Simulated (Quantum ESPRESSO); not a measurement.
Crystal: CSO.

```xyz
3
Lattice="3.2940 1.9018 2.0235 -3.2940 1.9018 2.0235 0.0000 -3.8036 2.0235" Properties=species:S:1:pos:R:3 pbc="T T T"
S     0.0000    0.0000    3.2842
O     0.0000    0.0000    6.0189
C     0.0000    0.0000    4.8425
```

The cell comes from a database or a generator and needn't be the stable form of this composition.

Base run:

```yaml
Program: Quantum ESPRESSO 7.5
Functional: WC
Potentials_or_basis: PseudoDojo 0.4.1 SR PBE standard
Cutoff: 1143 eV
Density_cutoff: 4572 eV
k_mesh: 6 × 6 × 6, shifted
Occupations: fermi-dirac, width 0.05 eV
Spin: no spin polarisation
```

Its results: pressure -0.4 GPa; largest force 1.101 eV/Å; electronic dielectric tensor (diagonal) 1.87, 1.87, 2.81.

After a change of settings the same cell gave: pressure 1.1 GPa; largest force 0.924 eV/Å; electronic dielectric tensor (diagonal) 1.87, 1.87, 2.83. Which change was it?
A. functional from WC to BLYP
B. functional from WC to PBEsol; potentials or basis from PseudoDojo 0.4.1 SR PBE standard to PseudoDojo 0.4.1 SR PBEsol standard
C. functional from WC to AM05
D. functional from WC to LDA; potentials or basis from PseudoDojo 0.4.1 SR PBE standard to PseudoDojo 0.4.1 SR LDA standard

A.

BLYP binds less tightly than WC, so the same cell stands under more pressure.

Caveats: the potentials were made for another functional, which shifts forces and pressure.

Run times: 5 timed runs behind this (inputs of 3 atoms) needed 13 to 15 min of wall time each (median 14 min), on one thread of Intel Xeon at 2.5 GHz (Skylake/Cascade Lake). The hosts were shared, so the times are rough.
